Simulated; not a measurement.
MgO₂: zone-centre modes

Level of theory: DFT PBE, scalar-relativistic, plane waves, PAW. Settings: 420 eV plane-wave cutoff, Γ-centred 6×6×6 mesh, fixed occupations. No spin polarisation. Phonons by linear response, acoustic sum rule imposed.

The cell, relaxed at this level:
```
Mg O
1.0
     4.89544    0.00000    0.00000
     0.00000    4.89544    0.00000
     0.00000    0.00000    4.89544
Mg O
4 8
Direct
  0.00000 0.50000 0.50000
  0.50000 0.50000 0.00000
  0.50000 0.00000 0.50000
  0.00000 0.00000 0.00000
  0.41150 0.08850 0.91150
  0.08850 0.91150 0.41150
  0.91150 0.41150 0.08850
  0.58850 0.58850 0.58850
  0.41150 0.41150 0.41150
  0.08850 0.58850 0.91150
  0.91150 0.08850 0.58850
  0.58850 0.91150 0.08850
```

It was relaxed at this level from a Materials Project cell.

Optical modes at Γ (transverse, no macroscopic field):
```tsv
frequency (meV)	degeneracy	IR intensity of the level ((D/Å)²/amu)
27.1	3	1.97
27.1	2	0.00
28.4	1	0.00
40.1	3	18.03
42.8	1	0.00
44.6	3	14.45
48.8	3	0.00
48.8	3	39.66
50.7	2	0.00
51.3	2	0.00
53.5	3	11.93
55.2	3	0.00
106.5	3	0.00
107.4	1	0.00
```

All 33 optical modes at Γ are real: no displacement of atoms at fixed cell lowers the energy to second order. Strains and modes at other wave vectors aren't tested by this run.

```
Electronic dielectric constant ε∞ (principal values) : 3.02
Static dielectric constant ε0 (principal values)     : 6.9
Refractive index √ε∞, mean                           : 1.74
Kohn–Sham gap on the mesh                            : 3.87 eV
Cost                                                 : 19 min on 1 thread of Intel(R) Xeon(R) Processor @ 2.50GHz (Skylake/Cascade Lake), on a shared host, peak memory 2.1 GiB
```

Born effective charges (e):
```csv
atom,Z*xx,Z*yy,Z*zz,mean
Mg (atom 1),2.06,2.06,2.06,2.06
O (atom 5),-1.03,-1.03,-1.03,-1.03
```
